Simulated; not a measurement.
Zr9S18F: course of a relaxation

Computed with DFT PBE, scalar-relativistic, plane waves, PAW. (420 eV cutoff, 2×2×2 k-mesh, shifted by half a step, Gaussian smearing of 0.01 eV, no spin polarisation)

What was changed: F interstitial, charge -1, atoms relaxed at the host's cell.

In a supercell of 28 atoms the defect feels its periodic images.

Spin polarisation was left out.

Command:

```bash
dft run input.yaml --threads 4 --pin off --max-ram 10240MiB --backend cpu --events-out ev --progress --plain --runs-dir out
```

Input:

```yaml
crystal:
  lattice:
    - [-5.5278127024, -3.1914841518, -6.7579064438]
    - [-1.0e-10, 6.3829683036, -6.7579064438]
    - [5.5278127025, -3.1914841518, -6.7579064438]
  atoms:
    - { symbol: Zr, position: [0.6652024774, -0.0020288177, 0.3312780234] }
    - { symbol: Zr, position: [0.6652029889, 0.3316861367, -0.0024144398] }
    - { symbol: Zr, position: [0.3312960028, -0.0020207762, 0.6650879869] }
    - { symbol: Zr, position: [0.7070553675, 0.7088352657, 0.7074963058] }
    - { symbol: Zr, position: [0.3302847755, 0.3306140461, 0.3301914816] }
    - { symbol: Zr, position: [-0.0086144312, -0.0109986995, -0.0074691442] }
    - { symbol: Zr, position: [0.3313056844, 0.6655321778, -0.002405192] }
    - { symbol: Zr, position: [0.9976300412, 0.3316215384, 0.6650911168] }
    - { symbol: Zr, position: [0.9976866779, 0.6655432763, 0.3313011022] }
    - { symbol: S, position: [0.1752514547, 0.8526404715, 0.1751862233] }
    - { symbol: S, position: [0.1752888601, 0.175592247, 0.8521784308] }
    - { symbol: S, position: [0.8753822397, 0.8768028473, 0.4815669133] }
    - { symbol: S, position: [0.1839470403, 0.5123435115, 0.512009204] }
    - { symbol: S, position: [0.8523058516, 0.1755758422, 0.1751801615] }
    - { symbol: S, position: [0.4815371554, 0.8741034375, 0.8739287815] }
    - { symbol: S, position: [0.875144106, 0.4839418765, 0.8727894022] }
    - { symbol: S, position: [0.5120303515, 0.184293541, 0.5119677929] }
    - { symbol: S, position: [0.5120291825, 0.5123845172, 0.1838708409] }
    - { symbol: S, position: [0.483244793, 0.1476005202, 0.1472030144] }
    - { symbol: S, position: [0.5094066043, 0.5097813609, 0.806355986] }
    - { symbol: S, position: [0.1472399699, 0.1475852117, 0.483155748] }
    - { symbol: S, position: [0.5093656628, 0.806754, 0.5092701445] }
    - { symbol: S, position: [0.1472429115, 0.4835969225, 0.1472113652] }
    - { symbol: S, position: [0.8092142109, 0.151992269, 0.8080760969] }
    - { symbol: S, position: [0.1537023069, 0.8105835052, 0.8044723361] }
    - { symbol: S, position: [0.8064492408, 0.5096824394, 0.5092417153] }
    - { symbol: S, position: [0.8072781289, 0.8086150658, 0.1535691529] }
    - { symbol: F, position: [0.800172845, 0.802985837, 0.8055726887] }
  host:
    lattice:
      - [3.6852084683, 0.0, 0.0]
      - [-1.8426042342, 3.1914841518, 0.0]
      - [0.0, 0.0, 6.7579064438]
    atoms:
      - { symbol: Zr, position: [0.0, 0.0, 0.0] }
      - { symbol: S, position: [0.6666666667, 0.3333333333, 0.7856835524] }
      - { symbol: S, position: [0.3333333333, 0.6666666667, 0.2143164476] }
total_charge: -1
basis:
  ecutwfc: 420
  xc_grid: 2
kpoints:
  mp_grid: { grid: [2, 2, 2], shift: [0.5, 0.5, 0.5] }
hamiltonian:
  xc: pbe
scf:
  occupations: { method: gaussian, width: 0.01 }
output:
  forces: true
  stress: false
  eigenvalues: true
  charged_corrections:
    defect_position: [0.83333333, 0.83333333, 0.83333333]
    epsilon: [[53.0178, 0.0, 0.0], [0.0, 53.0178, 0.0], [0.0, 0.0, 3.7275]]
  write_density: true
  write_potential: true
  elf: true
  volumetric_format: npy
relax:
  adjacent_minimum: "off"
  f_tol: 0.025
  max_steps: 45
```

F is the free energy.

Steps:

```tsv
step	F − F(1) (eV)	largest force component (eV/Å)
1	0.0000	0.416
2	0.0045	0.360
3	-0.0444	0.093
4	-0.0497	0.016
```

Relaxed structure:

```cif
data_structure
_symmetry_space_group_name_H-M 'P 1'
_symmetry_Int_Tables_number 1
_cell_length_a 9.2958
_cell_length_b 9.2958
_cell_length_c 9.2958
_cell_angle_alpha 72.977
_cell_angle_beta 72.977
_cell_angle_gamma 72.977
_cell_volume 715.33
loop_
_atom_site_label
_atom_site_type_symbol
_atom_site_fract_x
_atom_site_fract_y
_atom_site_fract_z
_atom_site_occupancy
Zr1 Zr 0.66465 0.99730 0.33094 1
Zr2 Zr 0.66446 0.33117 0.99665 1
Zr3 Zr 0.33077 0.99714 0.66455 1
Zr4 Zr 0.70619 0.70666 0.70610 1
Zr5 Zr 0.33159 0.33198 0.33162 1
Zr6 Zr 0.99489 0.99520 0.99486 1
Zr7 Zr 0.33094 0.66489 0.99664 1
Zr8 Zr 0.99661 0.33119 0.66436 1
Zr9 Zr 0.99672 0.66487 0.33073 1
S1 S 0.17743 0.84988 0.17735 1
S2 S 0.17745 0.17795 0.84927 1
S3 S 0.87210 0.87239 0.48365 1
S4 S 0.18320 0.51275 0.51224 1
S5 S 0.84953 0.17799 0.17730 1
S6 S 0.48358 0.87248 0.87185 1
S7 S 0.87203 0.48389 0.87180 1
S8 S 0.51230 0.18389 0.51222 1
S9 S 0.51232 0.51284 0.18311 1
S10 S 0.48209 0.14833 0.14791 1
S11 S 0.50717 0.50764 0.80811 1
S12 S 0.14801 0.14831 0.48184 1
S13 S 0.50721 0.80884 0.50695 1
S14 S 0.14795 0.48245 0.14782 1
S15 S 0.81214 0.14959 0.81209 1
S16 S 0.14920 0.81271 0.81202 1
S17 S 0.80816 0.50771 0.50702 1
S18 S 0.81213 0.81272 0.14920 1
F1 F 0.80246 0.80287 0.80278 1
```

The run converged. The run took 99 s on 4 threads of AMD EPYC 7R43 64-Core Processor (Zen 3), on a shared host, peak memory 2.1 GiB.